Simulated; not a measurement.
# VS: one candidate structure, part 3 of 3

Where does VS go from the start given, structure listed in a database for this formula (Pnma, No. 62)?

DFT PBE, scalar-relativistic, plane waves, PAW. Earlier steps stand in the parts before.

## (4) Variant: hubbard.sites [{species: V, l: d, u_eff: 2.0}], hubbard.double_counting fll

Input file input.yaml:

```yaml
crystal:
  lattice:
    - [5.8371660781, 0.0, 0.0]
    - [0.0, 3.2068699127, 0.0]
    - [0.0, 0.0, 5.795065646]
  atoms:
    - { symbol: V, position: [0.9885903985, 0.25, 0.8042098486] }
    - { symbol: V, position: [0.4885903985, 0.25, 0.6957901514] }
    - { symbol: V, position: [0.5114096015, 0.75, 0.3042098486] }
    - { symbol: V, position: [0.0114096015, 0.75, 0.1957901514] }
    - { symbol: S, position: [0.718038702, 0.75, 0.9236243177] }
    - { symbol: S, position: [0.281961298, 0.25, 0.0763756823] }
    - { symbol: S, position: [0.781961298, 0.25, 0.4236243177] }
    - { symbol: S, position: [0.218038702, 0.75, 0.5763756823] }
basis:
  ecutwfc: 420
kpoints:
  mp_grid: { grid: [8, 12, 8] }
hamiltonian:
  xc: pbe
  hubbard: { sites: [{ species: V, l: d, u_eff: 2.0 }], double_counting: fll }
scf:
  occupations: { method: gaussian, width: 0.1 }
output:
  forces: true
  eigenvalues: true
  stress: true
```

Command:

```bash
dft run input.yaml --threads 1 --pin off --max-ram 2560MiB --backend cpu --events-out ev --progress --plain --runs-dir out
```

Output, shortened:

```text
Warning: RAYON_NUM_THREADS=1 ignored (pool sized by the plan → 1); use --threads N
V: projections on atomic orbitals take those of the free atom [Ne] 3s2 3p6 3d3 4s2, of charge +0.00 (hamiltonian.pseudopotentials.projection_atoms); the dataset's partial waves leave at most 5.8e-7 of an orbital's norm unspanned inside its sphere
[...]
  atom   5  S     -0.20946036     0.00000000    -0.00106487
  atom   6  S      0.20946036    -0.00000000     0.00106487
  atom   7  S      0.20946036     0.00000000    -0.00106487
  atom   8  S     -0.20946036    -0.00000000     0.00106487
[...]
--- Stress (GPa, compression-positive) ---
        3.294990       0.000000      -0.000000
        0.000000       1.887309      -0.000000
       -0.000000      -0.000000       1.578676
  P = ⅓ Tr σ = 2.2537 GPa (22.537 kbar)
--- Band table (eV; the first three rows and the last of 175) ---
[...]
Occupation matrices written to <dir>
```

Wall time 96 s (1 thread of Arm Neoverse V1, shared host); peak memory 1.4 GiB.

```csv
run,ending,energy change,pressure (GPa),gap (eV),force (eV/Å),cycles,time
step 3,converged,0,0.0,0.00,0.00,-,5.9 min
variant,converged,+1.16 eV/atom (U changed: no physical gain or loss),2.3,0.00,0.21,9,96 s
```

Changing the Hubbard U moves the energy by +1.16 eV/atom, and the pressure goes from 0.0 to 2.3 GPa and the largest force goes from 0.00 to 0.21 eV/Å. The U term adds an energy of its own, so the shift says nothing about which run is better.

## (5) Results

The summary covers parts 1 to 3. Changes of volume or cell count from the first structure of part 1.

Formation energies count from the elements, computed with the same settings in runs not shown here.

```
                          quantity                                                                      value
                              cell  a = 5.837 Å, b = 3.207 Å, c = 5.795 Å, α = 90.00°, β = 90.00°, γ = 90.00°
                       space group                                                              Pnma (No. 62)
                            volume                                                              13.56 Å³/atom
                   gap on the mesh                                                               none (metal)
formation energy from the elements                                                             -0.911 eV/atom
```

**Reading.** The space group stayed Pnma, and from the first guess the volume went from 13.59 to 13.56 Å³/atom. With -0.91 eV/atom it lies under the elements, which doesn't yet make it stable against other compounds of them.
